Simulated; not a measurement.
## LiAg: pressure and energy less free atoms against volume per atom

All results are calculated. Periodic Kohn-Sham DFT of a crystal at fixed atoms; pressure and stress are positive in compression; the energy is the free energy less that of spherical unpolarised free atoms; site moments are those in the method's own spheres, positive along +z.

Cell of the first row (space group Pm-3m, No. 221):
```
cell vectors (Å)
   3.0595     0.0000     0.0000
   0.0000     3.0595     0.0000
   0.0000     0.0000     3.0595
atoms (fractions of the cell vectors)
Li  0.50000  0.50000  0.50000
Ag  0.00000  0.00000  0.00000
```

Settings of every row: method all-electron LAPW; functional LDA; relativity scalar; k mesh 12x12x12; filling fermi-dirac; smearing width 0.05 eV; basis error target 1 meV/atom; nucleus gaussian.

Atom start moment: 0 on all atoms.

Limits: the cell comes from a prototype or a list of computed structures and needn't be the stable phase.

| row | volume per atom (Å³) | pressure (GPa) | energy less free atoms (eV/atom) |
| --- | --- | --- | --- |
| 1 | 14.32 | -0.891 | -3.1352 |
| 2 | 14.921 | -2.906 | -3.1279 |
| 3 | 15.226 | ? | ? |
| 4 | 15.53 | -4.486 | -3.1138 |
| 5 | 16.139 | -5.708 | -3.0943 |

Question: what pressure and energy less free atoms should row 3 give?

Worked fit of pressure. Take u = (V_r/V)^(2/3) − 1 with V_r = 15.226 Å³ an atom, which is twice the finite (Eulerian) strain; such expansions in the strain, on which the Birch-Murnaghan equation of state is built, carry the rest volume and the bulk modulus. The shown rows have u = 0.04175, 0.01358, -0.01309, -0.03808. Least squares give pressure = −3.7486 + 59.517 × u + 212.99 × u² GPa; a straight line predicts inner rows, each left out in turn, worse (root mean square 0.22 against 0.011 GPa). The rows lie off it by 0.002, -0.005, 0.005, -0.002 (root mean square 0.0038 GPa). The withheld row has u = 0, so the fit gives −3.7486 + 59.517 × (0) + 212.99 × (0)² = -3.749 GPa.

The calculation gave -3.747 GPa. The fit lies 0.002 GPa (0.042 % of the column's range) below it; its largest miss of a shown row is 0.005 GPa.

Worked fit of energy less free atoms. Take u = (V_r/V)^(2/3) − 1 with V_r = 15.226 Å³ an atom, which is twice the finite (Eulerian) strain; such expansions in the strain, on which the Birch-Murnaghan equation of state is built, carry the rest volume and the bulk modulus. The shown rows have u = 0.04175, 0.01358, -0.01309, -0.03808. Least squares give energy less free atoms = −3.12159 − 0.5304 × u + 4.895 × u² eV/atom; a straight line predicts inner rows, each left out in turn, worse (root mean square 0.0049 against 2.1e-05 eV/atom). All shown rows lie on it to the printed digit. The withheld row has u = 0, so the fit gives −3.12159 − 0.5304 × (0) + 4.895 × (0)² = -3.1216 eV/atom.

The calculation gave -3.1216 eV/atom. The fit meets it to the printed digit.

Time and hardware: 5 timed runs behind this (inputs of 2 atoms) needed 9 to 14 s of wall time each (median 9.2 s), on one thread (processor not recorded). The program was a development build.
